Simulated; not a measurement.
TaRu:

```
CELL_PARAMETERS angstrom
1.65412 -2.34161 0.00000
1.65412 2.34161 0.00000
0.00000 0.00000 4.16242
ATOMIC_POSITIONS crystal
Ta 0.50000 0.50000 0.50000
Ru 0.00000 0.00000 0.00000
```

The cell comes from a database or a generator and needn't be the stable form of this composition.

```yaml
Program: an electronic-structure code
Task: relaxation of cell and atoms
Functional: BLYP
Potentials_or_basis: built-in PAW
Cutoff: "420 eV (not typed: the program's choice for these potentials)"
k_mesh: 10 × 10 × 7
Occupations: fermi-dirac, width 0.05 eV
Spin: no spin polarisation
```

At the start: volume 16.12 Å³/atom.

**Question.** How do energy, volume and symmetry change on relaxing?

**Answer.** It ends after 19 steps and the volume is 16.59 Å³/atom (+2.9 %); space group P4/mmm (No. 123, to 0.05 Å).

The path:
```csv
step,energy change (eV),largest force (eV/Å),volume (Å³)
1,0.0000,0.0000,32.24
2,-0.0348,0.0000,33.45
3,-0.0449,0.0000,33.56
4,-0.0576,0.0000,33.60
5,-0.0722,0.0000,33.61
6,-0.1283,0.0000,33.42
7,-0.2108,0.0000,33.09
8,-0.2509,0.0000,33.36
9,-0.2636,0.0000,33.09
10,-0.2658,0.0000,32.90
11,-0.2658,0.0000,32.90
12,-0.3270,0.0000,32.90
13,-0.3570,0.0000,33.13
14,-0.3620,0.0000,32.99
15,-0.3636,0.0000,33.18
16,-0.3636,0.0000,33.18
17,-0.3639,0.0000,33.18
18,-0.3639,0.0000,33.18
19,-0.3639,0.0000,33.18
```

Final structure:
```yaml
crystal:
  lattice:
    - [2.17721, -2.17738, 0.00000]
    - [2.17721, 2.17738, 0.00000]
    - [0.00000, 0.00000, 3.49949]
  atoms:
    - { symbol: Ta, position: [0.50000, 0.50000, 0.50000] }
    - { symbol: Ru, position: [0.00000, 0.00000, 0.00000] }
```

Caveat: the plane-wave basis is chosen anew once the cell has moved, so the energies of steps on either side of that aren't comparable; the PAW data sets come from PBE, with cores solved anew for the run's functional, which leaves a small shift of forces and pressure.

Run time: the BLYP cell relaxation behind this (2 atoms in its input) took 49 s of wall time on 2 threads of Arm Neoverse V1, with a peak memory of 0.37 GiB. Command: `dft run input.yaml --threads 2 --pin off --max-ram 5632MiB --backend cpu --events-out ev --progress --plain --runs-dir out`. The host was shared, and the program was a development build.
